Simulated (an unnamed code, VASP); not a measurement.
## Two plane-wave programs on BP

Contents of INCAR:

```
  PREC = Accurate
  ENCUT = 520
  EDIFF = 1E-7
  ISMEAR = -1
  SIGMA = 0.05
  LREAL = F
  LASPH = T
  NELM = 80
  ALGO = Normal
  ISIF = 2
  LWAVE = F
  LCHARG = F
  GGA = PE
  NBANDS = 16
```

File KPOINTS:

```
Automatic mesh
0
Gamma
  10 10 5
```

File POSCAR:

```
BP
1.0
    3.1669168998      0.0000000000      0.0000000000
   -1.5834584500      2.7426304870      0.0000000000
    0.0000000000      0.0000000000      5.2545686110
P B
2 2
Direct
    0.3333333333      0.6666666667      0.3745926600
    0.6666666667      0.3333333333      0.8745926600
    0.3333333333      0.6666666667      0.0004073400
    0.6666666667      0.3333333333      0.5004073400
```

Contents of input.yaml:

```yaml
crystal:
  lattice:
    - [3.1669168998, 0.0, 0.0]
    - [-1.58345845, 2.742630487, 0.0]
    - [0.0, 0.0, 5.254568611]
  atoms:
    - { symbol: P, position: [0.3333333333, 0.6666666667, 0.37459266] }
    - { symbol: P, position: [0.6666666667, 0.3333333333, 0.87459266] }
    - { symbol: B, position: [0.3333333333, 0.6666666667, 0.00040734] }
    - { symbol: B, position: [0.6666666667, 0.3333333333, 0.50040734] }
hamiltonian:
  xc: pbe
  pseudopotentials: { kind: paw }
kpoints:
  mp_grid: { grid: [10, 10, 5] }
scf:
  occupations: { method: fermi_dirac, width: 0.05 }
output:
  forces: true
  stress: true
  eigenvalues: true
  write_density: true
  write_potential: true
  elf: true
  volumetric_format: npy
```

Change from the starting cell: volume scaled by 0.98.

Alike in both runs: task single point; functional PBE; k mesh 10 × 10 × 5; occupations fermi-dirac, width 0.05 eV; no spin polarisation.

|  | VASP | unnamed code |
| --- | --- | --- |
| version | VASP 6.6.1 | unnamed code |
| potentials or method | VASP PAW PBE potentials, release 64 (P, B) | unnamed-code PAW |
| plane-wave cutoff (eV) | 520 | 420 |
| valence electrons in the cell | 16 | 16 |

```csv
,VASP,unnamed code,unnamed code less VASP
gap on the k mesh at the Fermi level (eV),1.08,1.09,+0.006
least direct gap on the mesh (eV),2.75,2.75,+0.005
pressure (GPa),5.0,5.2,+0.26
largest component of the traceless stress (GPa),0.15,0.14,-0.010
rms of the force components (eV/Å),0.009,0.010,+0.0007
```

Atom by atom the forces differ by 0.001 eV/Å (rms over components). With one functional, cell and mesh, what is left measures potentials, basis and numerics.

Caveats: an odd mesh through Γ misses points on the zone boundary, where band edges often lie (VASP); odd divisions of the mesh miss points on the zone boundary, where band edges often lie, so the gap on the mesh can be too wide (unnamed code).

Cost of the runs:

- unnamed code: 1.4 s of wall time on 2 threads of an Arm Neoverse V2, started by `dft run input.yaml --threads 2 --pin off --max-ram 5120MiB --backend cpu --events-out ev --progress --plain --runs-dir out`.

Each time is that of a single run on a shared host, so it is rough. A run may also have computed things that aren't shown. The unnamed code was a development build.
